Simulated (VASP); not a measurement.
CaMn2P2:

```
Mn Ca P
1.0
     3.79455    0.00000    0.00000
    -1.89728    3.28618    0.00000
     0.00000    0.00000    6.78174
Mn Ca P
2 1 2
Cartesian
  1.8973 1.0954 2.5998
  0.0000 2.1908 4.1820
  0.0000 0.0000 0.0000
  0.0000 2.1908 1.9124
  1.8973 1.0954 4.8693
```

The cell is a database's computed one.

```yaml
Program: VASP 6.6.1
Task: relaxation of cell and atoms
Functional: PBE
Dispersion: D3
Potentials_or_basis: VASP PAW PBE potentials, release 64 (Mn_pv, Ca_sv, P)
Cutoff: 600 eV
k_mesh: 6 × 6 × 3
Occupations: fermi-dirac, width 0.05 eV
Spin: collinear spin, ferromagnetic start
Starting_moments: "[4.0, 4.0, 0.0, 0.0, 0.0] μB"
```

At the start: pressure -2.9 GPa; volume 16.91 Å³/atom.

Task: Where does the relaxation end?

Result: Over 6 steps the energy falls by 5.1 meV/atom and the volume is 16.38 Å³/atom (-3.1 %); space group P-3m1 (No. 164, to 0.05 Å); moment 3.69 μB per cell.

The path:
```csv
step,energy change (eV),largest force (eV/Å),pressure (GPa),volume (Å³)
1,0.0000,0.0962,-2.94,84.57
2,-0.0163,0.2497,1.75,80.83
3,-0.0238,0.1371,-0.04,82.12
4,-0.0251,0.0462,0.01,81.93
5,-0.0251,0.0394,0.03,81.92
6,-0.0254,0.0139,0.00,81.91
```

Final structure:
```xyz
5
Lattice="3.7549 0.0000 0.0000 -1.8774 3.2518 0.0000 0.0000 0.0000 6.7086" Properties=species:S:1:pos:R:3 pbc="T T T"
Mn    1.8774    1.0839    2.5733
Mn    0.0000    2.1679    4.1353
Ca    0.0000    0.0000    0.0000
P     0.0000    2.1679    1.8834
P     1.8774    1.0839    4.8252
```

Caveat: only a ferromagnetic start was run, and an antiferromagnetic order may lie lower in energy; pairwise dispersion overbinds metals, which lowers pressure and volume.

Cost: the PBE+D3 cell relaxation behind this (5 atoms in its input) took 5.8 min of wall time on one MPI rank of AMD EPYC 9R45 (Zen 5). Command: `mpirun -np 1 vasp_std > vasp.out`. The host was shared, so the time is rough.
